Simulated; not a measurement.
# Rb2Hg7: a trial structure relaxed, part 2 of 3

Where does Rb2Hg7 go from the start given, structure listed in a database for this formula (P-3m1, No. 164)?

DFT PBE, scalar-relativistic, plane waves, PAW.

## Step 3: Full relaxation

File input.yaml:

```yaml
crystal:
  lattice:
    - [7.0843744666, 0.0, 0.0]
    - [-3.5421872333, 6.135248258, 0.0]
    - [0.0, 0.0, 6.57971253]
  atoms:
    - { symbol: Rb, position: [0.33333333, 0.66666667, 0.84567499] }
    - { symbol: Rb, position: [0.66666667, 0.33333333, 0.15432501] }
    - { symbol: Hg, position: [0.18053043, 0.36106087, 0.33587729] }
    - { symbol: Hg, position: [0.63893913, 0.81946957, 0.33587729] }
    - { symbol: Hg, position: [0.18053043, 0.81946957, 0.33587729] }
    - { symbol: Hg, position: [0.81946957, 0.63893913, 0.66412271] }
    - { symbol: Hg, position: [0.81946957, 0.18053043, 0.66412271] }
    - { symbol: Hg, position: [0.36106087, 0.18053043, 0.66412271] }
    - { symbol: Hg, position: [0.0, 0.0, 0.0] }
basis:
  ecutwfc: 420
kpoints:
  mp_grid: { grid: [6, 6, 6] }
hamiltonian:
  xc: pbe
scf:
  occupations: { method: gaussian, width: 0.1 }
output:
  forces: true
  stress: true
  eigenvalues: true
relax:
  adjacent_minimum: "off"
  f_tol: 0.01
  max_steps: 80
  cell: { stress_tol: 0.05 }
```

On the command line:

```
$ dft run input.yaml --threads 1 --pin off --max-ram 2560MiB --backend cpu --events-out ev --progress --plain --runs-dir out
```

Log:

```text
Warning: RAYON_NUM_THREADS=1 ignored (pool sized by the plan → 1); use --threads N
Engine: dft, aarch64-unknown-linux-gnu
Pseudopotentials: kind: paw
Pseudopotential: Rb, paw, valence charge 9, recommended cutoff 420 eV (normal), Rb.paw
Pseudopotential: Hg, paw, valence charge 20, recommended cutoff 420 eV (normal), Hg.paw
Functional definition: PBE
  parameter kappa = 0.804
  parameter beta = 0.06672455060314922
  exchange = pbe_x(kappa = kappa, mu = beta*pi^2/3)
  correlation = pbe_c(beta = beta)
Crystal: 9 atoms, lattice volume = 285.983 Å³
Basis set: ecut = 420 eV, 5583 PW (Γ), exchange–correlation on 96×96×90 points (8 copies of the dense FFT grid, shifted against one another)
Bands: 95, of which v1, the nominal top of the filled ones, is band 79 counted from 1 (78 counted from 0)
Symmetry: 12 space group operations
Space group: P-3m1 (ITA 164), of the structure as read, at distance tolerance 6.6e-5 Å
k-points: 34 of 216
Non-local potential: Rb, projectors of the file, l = 0: 3, l = 1: 2, l = 2: 2
Non-local potential: Hg, projectors of the file, l = 0: 3, l = 1: 2, l = 2: 2, l = 3: 1
PAW form: soft (Blöchl's): semilocal exchange-correlation on the pseudo side does not see the compensation charge
PAW one-centre angular grid: Rb, 110 points (default); XC on 64 Gauss nodes
PAW one-centre angular grid: Hg, 590 points (default); XC on 64 Gauss nodes
Initial density: superposition of atomic densities (neutral atoms: chi_scale 0, normalization atom), corrected by the library's trained network
Initial wavefunctions: pseudopotential atomic-orbital guess
Functional: x = pbe(κ = 0.804, μ = 0.2195149727645171), c = pbe(β = 0.06672455060314922)
SCF iter   1: F=—  HF=-103230.890806 eV  |F-HF|=—  |Δ(HF+E_count)|=         —  Δρ=1.36e-3  dr2=1.31e-2  ethr=1.77e-3  ⟨swp⟩=6.4  Hψ=11592  notcnv=0  defer=69
preconditioner: auto → LDOS  [insulator: Δε(μ)=0.104 eV  Ē_g=10.403 eV  σ=0.100 eV  W_gap=0.54  n_scr=70 (ndim 8)  ℏωp=21.7 eV  f_vac=0.043  D(μ)=1.92/eV (n_scr^D=8)  ε∞_Penn≈5.4  β→1.0]
SCF iter   2: F=—  HF=-103230.896085 eV  |F-HF|=—  |Δ(HF+E_count)|=   5.28e-3  Δρ=9.08e-4  dr2=5.78e-3  ethr=8.28e-6  ⟨swp⟩=2.7  Hψ=5407  notcnv=0  defer=89
SCF iter   3: F=—  HF=-103230.895146 eV  |F-HF|=—  |Δ(HF+E_count)|=   9.39e-4  Δρ=5.12e-4  dr2=1.63e-3  ethr=3.66e-6  ⟨swp⟩=2.0  Hψ=4372  notcnv=0  defer=89
SCF iter   4: F=—  HF=-103230.894766 eV  |F-HF|=—  |Δ(HF+E_count)|=   3.80e-4  Δρ=1.22e-4  dr2=6.71e-5  ethr=1.03e-6  ⟨swp⟩=2.0  Hψ=4365  notcnv=0  defer=89
SCF iter   5: F=—  HF=-103230.894997 eV  |F-HF|=—  |Δ(HF+E_count)|=   2.31e-4  Δρ=3.38e-5  dr2=7.31e-6  ethr=4.24e-8  ⟨swp⟩=2.0  Hψ=4367  notcnv=0  defer=89
SCF iter   6: F=—  HF=-103230.894997 eV  |F-HF|=—  |Δ(HF+E_count)|=   7.56e-7  Δρ=7.43e-6  dr2=1.58e-7  ethr=4.63e-9  ⟨swp⟩=2.0  Hψ=4368  notcnv=0  defer=89
SCF iter   7: F=-103230.894997 eV  HF=-103230.894997 eV  |F-HF|=7.79e-9  |Δ(HF+E_count)|=   8.33e-8  Δρ=1.57e-6  dr2=5.45e-9  ethr=6.33e-11  ⟨swp⟩=10.9  Hψ=15723  notcnv=0
SCF 1 converged in 7 iterations: F = -103230.894997 eV  dr2 = 5.45e-9
relax step   1: F+E_penalty+E_count = -103230.89499668 eV  Δ(F+E_penalty+E_count) = +0.000e0 eV  max|allowed force component| = 2.678e-2 eV/Å  Δτ_max = 0.0000 Å  P = +1.056 GPa  Ω = 285.983 Å³  (7 SCF iters, dr2 threshold 1.00e-7 eV, accepted)
Crystal: 9 atoms, lattice volume = 294.535 Å³
Basis set: ecut = 420 eV, 5753 PW (Γ), exchange–correlation on 96×96×90 points (8 copies of the dense FFT grid, shifted against one another)
Initial density: handed on by an earlier stage of this run
Initial wavefunctions: those handed on with the density
iter 1 solved again at ethr=1.19e-5 eV; its pass at ethr=3.10e-3 eV (dr2=1.88e-2 eV) is discarded
SCF iter   1: F=—  HF=-103230.942123 eV  |F-HF|=—  |Δ(HF+E_count)|=         —  Δρ=1.41e-3  dr2=2.05e-2  ethr=1.19e-5  ⟨swp⟩=2.0  Hψ=13537  notcnv=0
preconditioner: auto → LDOS  [metal: Δε(μ)=0.090 eV  Ē_g=10.326 eV  σ=0.100 eV  W_gap=0.48  n_scr=70 (ndim 8)  ℏωp=21.4 eV  f_vac=0.050  D(μ)=1.94/eV (n_scr^D=8)  β→1.0]
SCF iter   2: F=—  HF=-103230.942932 eV  |F-HF|=—  |Δ(HF+E_count)|=   8.08e-4  Δρ=2.15e-3  dr2=2.69e-2  ethr=1.19e-5  ⟨swp⟩=3.0  Hψ=7268  notcnv=0
SCF iter   3: F=—  HF=-103230.935908 eV  |F-HF|=—  |Δ(HF+E_count)|=   7.02e-3  Δρ=2.95e-4  dr2=2.72e-4  ethr=1.19e-5  ⟨swp⟩=2.0  Hψ=4696  notcnv=0
SCF iter   4: F=—  HF=-103230.936068 eV  |F-HF|=—  |Δ(HF+E_count)|=   1.60e-4  Δρ=6.83e-5  dr2=3.06e-5  ethr=1.72e-7  ⟨swp⟩=2.0  Hψ=4896  notcnv=0
SCF iter   5: F=—  HF=-103230.936062 eV  |F-HF|=—  |Δ(HF+E_count)|=   5.29e-6  Δρ=3.02e-5  dr2=2.80e-6  ethr=1.94e-8  ⟨swp⟩=2.0  Hψ=4700  notcnv=0
SCF iter   6: F=-103230.936063 eV  HF=-103230.936063 eV  |F-HF|=8.95e-8  |Δ(HF+E_count)|=   1.81e-7  Δρ=5.52e-6  dr2=8.61e-8  ethr=5.70e-10  ⟨swp⟩=7.2  Hψ=14060  notcnv=0
SCF 2 converged in 6 iterations: F = -103230.936063 eV  dr2 = 8.61e-8
relax step   2: F+E_penalty+E_count = -103230.93606266 eV  Δ(F+E_penalty+E_count) = -4.107e-2 eV  max|allowed force component| = 5.062e-3 eV/Å  Δτ_max = 0.0071 Å  P = +0.537 GPa  Ω = 294.535 Å³  energy of the carried Pulay correction = -1.602e-3 eV  (6 SCF iters, dr2 threshold 9.00e-7 eV, accepted)
Crystal: 9 atoms, lattice volume = 304.554 Å³
Basis set: ecut = 420 eV, 5963 PW (Γ), exchange–correlation on 96×96×90 points (8 copies of the dense FFT grid, shifted against one another)
iter 1 solved again at ethr=1.13e-5 eV; its pass at ethr=3.10e-3 eV (dr2=1.79e-2 eV) is discarded
SCF iter   1: F=—  HF=-103230.958950 eV  |F-HF|=—  |Δ(HF+E_count)|=         —  Δρ=1.43e-3  dr2=1.89e-2  ethr=1.13e-5  ⟨swp⟩=2.0  Hψ=13485  notcnv=0
preconditioner: auto → LDOS  [metal: Δε(μ)=0.073 eV  Ē_g=10.226 eV  σ=0.100 eV  W_gap=0.39  n_scr=70 (ndim 8)  ℏωp=21.1 eV  f_vac=0.060  D(μ)=2.09/eV (n_scr^D=8)  β→1.0]
SCF iter   2: F=—  HF=-103230.957341 eV  |F-HF|=—  |Δ(HF+E_count)|=   1.61e-3  Δρ=1.99e-3  dr2=1.68e-2  ethr=1.13e-5  ⟨swp⟩=2.0  Hψ=5078  notcnv=0
SCF iter   3: F=—  HF=-103230.952628 eV  |F-HF|=—  |Δ(HF+E_count)|=   4.71e-3  Δρ=2.56e-4  dr2=3.95e-4  ethr=1.06e-5  ⟨swp⟩=2.0  Hψ=4699  notcnv=0
SCF iter   4: F=—  HF=-103230.952729 eV  |F-HF|=—  |Δ(HF+E_count)|=   1.01e-4  Δρ=5.67e-5  dr2=2.05e-5  ethr=2.50e-7  ⟨swp⟩=2.0  Hψ=5692  notcnv=0
SCF iter   5: F=—  HF=-103230.952728 eV  |F-HF|=—  |Δ(HF+E_count)|=   1.01e-6  Δρ=2.89e-5  dr2=3.38e-6  ethr=1.30e-8  ⟨swp⟩=2.0  Hψ=4697  notcnv=0
SCF iter   6: F=-103230.952728 eV  HF=-103230.952728 eV  |F-HF|=1.56e-7  |Δ(HF+E_count)|=   2.53e-8  Δρ=6.05e-6  dr2=1.18e-7  ethr=5.05e-10  ⟨swp⟩=7.8  Hψ=14275  notcnv=0
SCF 3 converged in 6 iterations: F = -103230.952728 eV  dr2 = 1.18e-7
relax step   3: F+E_penalty+E_count = -103230.95272806 eV  Δ(F+E_penalty+E_count) = -1.667e-2 eV  max|allowed force component| = 7.487e-3 eV/Å  Δτ_max = 0.0096 Å  P = +0.081 GPa  Ω = 304.554 Å³  energy of the carried Pulay correction = -3.419e-3 eV  (6 SCF iters, dr2 threshold 7.97e-7 eV, accepted)
[... 11 lines left out ...]
relax step   4: F+E_penalty+E_count = -103230.95280259 eV  Δ(F+E_penalty+E_count) = -7.453e-5 eV  max|allowed force component| = 1.227e-2 eV/Å  Δτ_max = 0.0078 Å  P = -0.003 GPa  Ω = 306.525 Å³  energy of the carried Pulay correction = -3.770e-3 eV  (6 SCF iters, dr2 threshold 1.81e-8 eV, accepted)
[... 10 lines left out ...]
relax step   5: F+E_penalty+E_count = -103230.95294311 eV  Δ(F+E_penalty+E_count) = -1.405e-4 eV  max|allowed force component| = 1.761e-3 eV/Å  Δτ_max = 0.0081 Å  P = +0.002 GPa  Ω = 306.501 Å³  energy of the carried Pulay correction = -3.766e-3 eV  (6 SCF iters, dr2 threshold 9.40e-9 eV, accepted)
Basis set: ecut = 420 eV, 5987 PW (Γ), exchange–correlation on 100×100×96 points (8 copies of the dense FFT grid, shifted against one another)
Initial wavefunctions: pseudopotential atomic-orbital guess (no wavefunctions were taken with the density)
iter 1 solved again at ethr=1.11e-7 eV; its pass at ethr=3.10e-3 eV (dr2=1.76e-4 eV) is discarded
SCF iter   1: F=—  HF=-103230.948788 eV  |F-HF|=—  |Δ(HF+E_count)|=         —  Δρ=3.52e-4  dr2=1.65e-5  ethr=1.11e-7  ⟨swp⟩=4.1  Hψ=21336  notcnv=0
preconditioner: auto → LDOS  [metal: Δε(μ)=0.076 eV  Ē_g=10.168 eV  σ=0.100 eV  W_gap=0.41  n_scr=70 (ndim 8)  ℏωp=21.0 eV  f_vac=0.063  D(μ)=2.08/eV (n_scr^D=8)  β→1.0]
SCF iter   2: F=—  HF=-103230.956082 eV  |F-HF|=—  |Δ(HF+E_count)|=   7.29e-3  Δρ=3.17e-5  dr2=2.68e-6  ethr=1.05e-8  ⟨swp⟩=2.0  Hψ=5931  notcnv=0
SCF iter   3: F=—  HF=-103230.956125 eV  |F-HF|=—  |Δ(HF+E_count)|=   4.35e-5  Δρ=1.79e-5  dr2=1.14e-6  ethr=1.70e-9  ⟨swp⟩=2.0  Hψ=5920  notcnv=0
SCF iter   4: F=—  HF=-103230.956126 eV  |F-HF|=—  |Δ(HF+E_count)|=   1.08e-6  Δρ=2.57e-6  dr2=2.21e-8  ethr=7.20e-10  ⟨swp⟩=2.0  Hψ=4694  notcnv=0
SCF iter   5: F=—  HF=-103230.956127 eV  |F-HF|=—  |Δ(HF+E_count)|=   1.42e-7  Δρ=9.14e-7  dr2=4.44e-9  ethr=1.40e-11  ⟨swp⟩=2.0  Hψ=5693  notcnv=0
SCF iter   6: F=—  HF=-103230.956127 eV  |F-HF|=—  |Δ(HF+E_count)|=   1.07e-8  Δρ=4.25e-7  dr2=1.63e-9  ethr=2.81e-12  ⟨swp⟩=2.0  Hψ=4909  notcnv=0
SCF iter   7: F=-103230.956127 eV  HF=-103230.956127 eV  |F-HF|=2.91e-11  |Δ(HF+E_count)|=  2.76e-10  Δρ=1.05e-7  dr2=3.80e-11  ethr=1.00e-12  ⟨swp⟩=3.9  Hψ=13495  notcnv=0
SCF 6 converged in 7 iterations: F = -103230.956127 eV  dr2 = 3.80e-11
relax step   6: F+E_penalty+E_count = -103230.95612652 eV  Δ(F+E_penalty+E_count) = -3.183e-3 eV  max|allowed force component| = 1.761e-3 eV/Å  Δτ_max = 0.0000 Å  P = -0.009 GPa  Ω = 306.501 Å³  stress off target by 9.18e-3 GPa  SCF on the basis re-selected at this cell (its energy is not comparable with the rows above)  (7 SCF iters)
basis re-selected at this cell: Δ(F+E_penalty+E_count) = -3.183e-3 eV, ΔP = -0.011 GPa vs the last step (what re-selecting the basis moved, of the pressure what is left beyond the Pulay correction that the steps carried, after the strain that the cell walked since its last selection, with what the two solves' SCF thresholds leave and, on support functions, any second-order correction that the steps lacked; it is no measure of the basis error at this ecutwfc). The dense FFT grid was sized anew with the basis: this SCF ran on 50×50×48 points, the steps before it on 48×48×45, so part of this shift can come from that change (see relax.cell in the input reference). This SCF's stress stands 9.18e-3 GPa from its target on what of the cell is left free (relax.cell.stress_tol is 5.00e-2 GPa) and its largest allowed force component is 1.76e-3 eV/Å (relax.f_tol is 1.00e-2 eV/Å): within both
SCF converged after 7 iterations
Free energy (F): -103230.956127 eV
Harris-Foulkes:  -103230.956127 eV  (|F-HF|=2.91e-11)
Internal energy: -103230.945744 eV  (E = F + TS)
E sigma→0 (E₀):  -103230.950935 eV
Entropy (-TS):   -0.010382 eV (-1.154 meV/atom)
Fermi energy:    9.148310 eV
--- Per-component energies (eV) ---
  E_band       = -3612.614539
  E_kinetic    = 4617.105882
  E_local      = -25076.017808  (includes V_loc(G=0)·N_el)
  E_nonlocal   = 851.429088
  E_hartree    = 10641.896620
  E_xc         = -1804.966597
  E_vxc        = -2110.079576  (∫ρ·V_xc dr)
  E_paw        = -74852.222003  (= ΣΔE_a)
  E_vpaw       = -3178.851264  (= ΣTr[D̂ρ^β])
  E_aug_tail   = 0.006493  (compensation charges beyond the density's cutoff)
  E_ewald      = -17608.177420
  E_smearing   = -0.010382  (= −TS)
  E_closure    = 0.000000  (closes the sum)
  Σ components = -103230.956127   (vs F -103230.956127, Δ=0.00e0)
--- Forces (eV/Å), atoms counted from 1 ---
  atom   1  Rb     0.00000000     0.00000000    -0.00176090
  atom   2  Rb     0.00000000    -0.00000000     0.00176090
  atom   3  Hg    -0.00000000    -0.00040458    -0.00068165
  atom   4  Hg     0.00035038     0.00020229    -0.00068165
  atom   5  Hg    -0.00035038     0.00020229    -0.00068165
  atom   6  Hg     0.00000000     0.00040458     0.00068165
  atom   7  Hg     0.00035038    -0.00020229     0.00068165
  atom   8  Hg    -0.00035038    -0.00020229     0.00068165
  atom   9  Hg    -0.00000000    -0.00000000     0.00000000
  max |Σ_I F_I| component: 6.02e-17 eV/Å
--- Stress (GPa, compression-positive) ---
       -0.009183       0.000000       0.000000
        0.000000      -0.009183       0.000000
        0.000000       0.000000      -0.008815
  P = ⅓ Tr σ = -0.0091 GPa (-0.091 kbar)
--- Band table (eV; the first three rows and the last of 34) ---
  k-point 0: bands = ["-105.7913", "-105.7910", "-105.7910", "-105.7908", "-105.7908", "-105.7908", "-105.6472", "-54.2503", "-54.2495", "-54.2495", "-54.2478", "-54.2478", "-54.2445", "-54.2375", "-54.2374", "-54.2374", "-54.2369", "-54.2369", "-54.2355", "-54.2142", "-54.2127", "-54.2069", "-54.2069", "-54.2058", "-54.2058", "-54.0839", "-54.0839", "-54.0828", "-18.8036", "-18.7977", "-2.9615", "-2.9615", "-2.9439", "-2.9204", "-2.9020", "-2.9020", "1.5789", "1.7574", "1.7574", "1.7825", "1.8412", "1.8673", "1.8673", "1.8877", "1.8877", "1.9386", "1.9386", "1.9858", "1.9976", "2.0620", "2.1826", "2.1826", "2.3484", "2.3559", "2.4426", "2.4426", "2.4725", "2.4725", "2.5193", "2.5193", "2.6063", "2.6063", "2.6591", "2.7063", "2.7459", "2.7459", "2.7587", "2.7818", "2.7818", "2.9730", "2.9730", "2.9976", "5.0899", "5.6977", "5.7737", "5.7737", "6.8376", "6.8376", "8.4287", "8.9990", "10.1515", "10.1515", "10.2400", "10.2400", "11.4605", "11.4605", "11.9295", "12.8101", "12.8101", "13.4768", "14.3303", "14.4407", "14.6196", "15.0821", "15.0821"]
  k-point 1: bands = ["-105.7913", "-105.7910", "-105.7910", "-105.7908", "-105.7908", "-105.7908", "-105.6472", "-54.2503", "-54.2495", "-54.2495", "-54.2478", "-54.2478", "-54.2445", "-54.2375", "-54.2374", "-54.2374", "-54.2369", "-54.2369", "-54.2355", "-54.2144", "-54.2125", "-54.2068", "-54.2068", "-54.2058", "-54.2058", "-54.0839", "-54.0839", "-54.0828", "-18.8036", "-18.7977", "-2.9607", "-2.9607", "-2.9447", "-2.9251", "-2.9018", "-2.9018", "1.5981", "1.7601", "1.7646", "1.7646", "1.8462", "1.8647", "1.8647", "1.8900", "1.8900", "1.9419", "1.9419", "1.9716", "1.9882", "2.1573", "2.1704", "2.1704", "2.3185", "2.3980", "2.4259", "2.4259", "2.4456", "2.4456", "2.5516", "2.5516", "2.6163", "2.6163", "2.6602", "2.7032", "2.7283", "2.7283", "2.7594", "2.7902", "2.7902", "2.9786", "2.9786", "2.9966", "4.6834", "5.8460", "5.8460", "6.0376", "6.7842", "6.7842", "8.2851", "9.3926", "9.6033", "9.6033", "10.4011", "10.4011", "11.6421", "12.0090", "12.0090", "13.0516", "13.0516", "13.1000", "14.0600", "14.4129", "15.0418", "15.0418", "15.2168"]
  k-point 2: bands = ["-105.7913", "-105.7910", "-105.7910", "-105.7908", "-105.7908", "-105.7908", "-105.6472", "-54.2503", "-54.2494", "-54.2494", "-54.2479", "-54.2479", "-54.2445", "-54.2374", "-54.2374", "-54.2374", "-54.2370", "-54.2370", "-54.2355", "-54.2146", "-54.2124", "-54.2067", "-54.2067", "-54.2059", "-54.2059", "-54.0839", "-54.0839", "-54.0828", "-18.8035", "-18.7978", "-2.9593", "-2.9593", "-2.9458", "-2.9351", "-2.9012", "-2.9012", "1.6348", "1.7226", "1.7792", "1.7792", "1.8597", "1.8616", "1.8616", "1.8925", "1.8925", "1.9380", "1.9524", "1.9524", "1.9930", "2.1403", "2.1403", "2.2732", "2.2982", "2.3794", "2.3794", "2.4358", "2.4358", "2.5530", "2.5930", "2.5930", "2.6351", "2.6351", "2.6617", "2.6969", "2.7150", "2.7150", "2.7606", "2.7788", "2.7788", "2.9910", "2.9910", "2.9947", "4.0874", "6.0317", "6.0317", "6.4778", "6.6390", "6.6390", "8.2340", "9.1048", "9.1048", "9.8171", "10.3534", "10.3534", "11.2525", "12.6233", "13.0956", "13.0956", "13.6164", "13.6164", "14.3158", "14.6103", "14.8860", "14.9682", "14.9682"]
  k-point 33: bands = ["-105.7912", "-105.7911", "-105.7911", "-105.7908", "-105.7908", "-105.7906", "-105.6472", "-54.2495", "-54.2491", "-54.2491", "-54.2473", "-54.2473", "-54.2472", "-54.2383", "-54.2374", "-54.2374", "-54.2367", "-54.2358", "-54.2358", "-54.2130", "-54.2130", "-54.2082", "-54.2063", "-54.2063", "-54.2055", "-54.0839", "-54.0839", "-54.0828", "-18.8006", "-18.8006", "-2.9754", "-2.9731", "-2.9731", "-2.9033", "-2.9033", "-2.8982", "1.8095", "1.8095", "1.8223", "1.8707", "1.8707", "1.9627", "1.9627", "1.9728", "2.0100", "2.0497", "2.0497", "2.0675", "2.0933", "2.0933", "2.1348", "2.2247", "2.2376", "2.2376", "2.3646", "2.3688", "2.3688", "2.4007", "2.4007", "2.5278", "2.5278", "2.5462", "2.6133", "2.7000", "2.7053", "2.7053", "2.8239", "2.8239", "2.8891", "2.9314", "2.9314", "3.7543", "4.2728", "4.2728", "4.4294", "6.0984", "6.0984", "9.2268", "9.3195", "9.3195", "9.8496", "10.4774", "10.4774", "11.6564", "12.0878", "12.4539", "12.4539", "13.1773", "13.2091", "13.2091", "13.7157", "13.7157", "13.7190", "14.2706", "14.2706"]
--- Relaxed structure (5 steps of the walk, 5 accepted, 1 SCFs on fresh bases) ---
  F+E_penalty+E_count = -103230.95612652 eV   max|allowed force component| = 1.761e-3 eV/Å   (the final SCF, on the basis selected at the relaxed cell)
  cell:  # Å, volume = 306.5013 Å³
    - [7.246808560574014, -5.988389409881728e-33, 4.2837297344471096e-17]
    - [-3.623404280287007, 6.275920309819638, -2.1418648672235548e-17]
    - [3.978574303455261e-17, 2.564519182799921e-33, 6.739196809490296]
  atoms:
    - { symbol: Rb, position: [0.3333333333333333, 0.6666666666666666, 0.8431956608189294] }
    - { symbol: Rb, position: [0.6666666666666667, 0.3333333333333333, 0.1568043391810707] }
    - { symbol: Hg, position: [0.18038438085976333, 0.36076876171952665, 0.33634193906884907] }
    - { symbol: Hg, position: [0.6392312382804735, 0.8196156191402368, 0.33634193906884907] }
    - { symbol: Hg, position: [0.18038438085976322, 0.8196156191402368, 0.33634193906884907] }
    - { symbol: Hg, position: [0.819615619140237, 0.6392312382804735, 0.663658060931151] }
    - { symbol: Hg, position: [0.8196156191402368, 0.18038438085976333, 0.663658060931151] }
    - { symbol: Hg, position: [0.36076876171952654, 0.18038438085976333, 0.663658060931151] }
    - { symbol: Hg, position: [6.275713448606006e-21, -7.854085310851928e-21, -1.281618843578284e-20] }
```

Wall time 6.5 min (1 thread of Arm Neoverse V1, shared host); peak memory 0.93 GiB.

The steps of the relaxation:

```csv
step,E - E(step 1) (eV/cell),largest force component (eV/Å),pressure (GPa),volume (Å³)
1,0.0000,0.0268,1.06,285.98
2,-0.0411,0.0051,0.54,294.53
3,-0.0577,0.0075,0.08,304.55
4,-0.0578,0.0123,0.00,306.53
5,-0.0579,0.0018,0.00,306.50
6,-0.0611,0.0018,-0.01,306.50
```

Step 1 is the start. Step 6 repeats the geometry before it on a plane-wave basis chosen anew for that cell, so its energy need not be comparable with the rows above.

|  | before | after | change |
| --- | --- | --- | --- |
| a (Å) | 7.084 | 7.247 | +2.3 % |
| b (Å) | 7.084 | 7.247 | +2.3 % |
| c (Å) | 6.580 | 6.739 | +2.4 % |
| volume (Å³/atom) | 31.78 | 34.06 | +7.2 % |
| shortest distance (Å) | 3.094 | 3.161 | +2.2 % |
| space group (0.01 Å) | P-3m1 | P-3m1 | same |

The run keeps the 12 symmetry operations of the start, so it could not have lowered the symmetry.

(Part 2 of 3 ends here.)
